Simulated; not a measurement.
**CaBr2 (Pnnm): the band gap by level of theory**

All numbers come from a PAW code. No magnetic order and no zero-point or thermal motion.

The cell is CaBr2 (started from an entry of an open crystallographic database); cell and atoms were relaxed with r2SCAN. Space group Pnnm (No. 58), orthorhombic; conventional cell a = 6.595 Å, b = 6.930 Å, c = 4.339 Å, 33.05 Å³ an atom. Ca is surrounded by 6 Br at 2.90–2.91 Å; Br is surrounded by 3 Ca at 2.90–2.91 Å.

```yaml
crystal:
  lattice:
    - [6.59491, 0.00000, 0.00000]
    - [0.00000, 6.92967, 0.00000]
    - [0.00000, 0.00000, 4.33913]
  atoms:
    - { symbol: Ca, position: [0.00000, 0.00000, 0.00000] }
    - { symbol: Ca, position: [0.50000, 0.50000, 0.50000] }
    - { symbol: Br, position: [0.26424, 0.33717, 0.00000] }
    - { symbol: Br, position: [0.73576, 0.66283, 0.00000] }
    - { symbol: Br, position: [0.76424, 0.16283, 0.50000] }
    - { symbol: Br, position: [0.23576, 0.83717, 0.50000] }
```

Relaxed lattice by functional, symmetry kept:
```tsv
functional	k mesh	a (Å)	b (Å)	c (Å)	volume (Å³/atom)
PBE	4×4×6	6.710	6.969	4.387	34.19
r2SCAN	4×4×6	6.595	6.930	4.339	33.05
PBEsol	4×4×6	6.504	6.844	4.297	31.88
LDA	4×4×6	6.344	6.748	4.210	30.04
```

On this one geometry the levels give:

| level | k mesh | gap (eV) | kind | edges | least direct gap (eV) |
| --- | --- | --- | --- | --- | --- |
| LDA | 4×4×6 | 4.36 | direct | Γ | 4.36 |
| PBE | 4×4×6 | 4.62 | indirect | Γ–X (0.50) → Γ | 4.62 |
| PBE+SOC | 4×4×6 | 4.46 | direct | Γ | 4.46 |
| r2SCAN | 4×4×6 | 5.17 | indirect | Γ–X (0.50) → Γ | 5.18 |
| HSE06 | 2×2×4 | 5.94 | direct | Γ | 5.94 |
| DDH-PBE0 | 2×2×4 | 7.12 | direct | Γ | 7.12 |
| PBE0 | 2×2×4 | 6.64 | direct | Γ | 6.64 |
| r2SCAN0 | 2×2×4 | 7.04 | direct | Γ | 7.04 |

PBE: smearing of 0.02 eV; the others have fixed occupations.
Wave cutoffs: 420 eV, 500 eV (r2SCAN, r2SCAN0).

HSE06 gives a direct gap of 5.94 eV at Γ. Spin-orbit coupling changes the PBE gap by -0.16 eV, to 4.46 eV.

r2SCAN covers 42 % of the step from PBE to HSE06. For gaps to 0.1 eV, spin-orbit coupling (up to 0.16 eV here) has to be included. Direct and least gap lie within 0.04 eV at some levels, so the kind of gap isn't settled.

r2SCAN (ground state on 4×4×6): The clamped-ion dielectric constant comes out as 2.98, 3.01 and 3.06 along x, y and z. Born charges, averaged over directions: Ca +2.38, Br -1.19 e. PBE (ground state on 4×4×6): The clamped-ion dielectric constant comes out as 3.16, 3.19 and 3.25 along x, y and z. Born charges, averaged over directions: Ca +2.42, Br -1.21 e.

On the PBEsol cell (a = 6.504 Å, b = 6.844 Å, c = 4.297 Å), with PBEsol: The zone-centre optical frequencies run from 37 to 211 cm⁻¹, none imaginary (the rest of the zone wasn't tested). With the long-range field the highest mode reaches 256 cm⁻¹. The clamped-ion dielectric constant comes out as 3.28, 3.31 and 3.36 along x, y and z. With the ions relaxed, ε⁰ is 7.5, 8.5 and 6.5 along x, y and z. Born charges, averaged over directions: Ca +2.41, Br -1.20 e.

Only the levels marked +SOC include spin-orbit coupling.

The meshes of the hybrids are coarse, so their gaps aren't converged to the digits shown.

Timing: 15 timed runs behind this took 4.8 s to 2.8 min of wall time each (median 41 s), on 2 threads of AMD EPYC 7R13 (Zen 3), plus one NVIDIA H100 GPU for 5 of the runs. For example: LDA single point, 4.8 s on 2 threads; r2SCAN single point, 10 s on 2 threads; PBEsol relaxation, 25 s on 2 threads; r2SCAN relaxation, 41 s on 2 threads; HSE06 single point, 66 s on one NVIDIA H100 GPU, with 2 threads; r2SCAN0 single point, 2.2 min on one NVIDIA H100 GPU, with 2 threads. Launch command of the longest: `dft run input.yaml --threads 2 --pin off --max-ram 20275MiB --backend cpu --events-out ev --progress --plain --runs-dir out`. Each time covers all that its run computed. The hosts were shared with other jobs. The program was a development build.
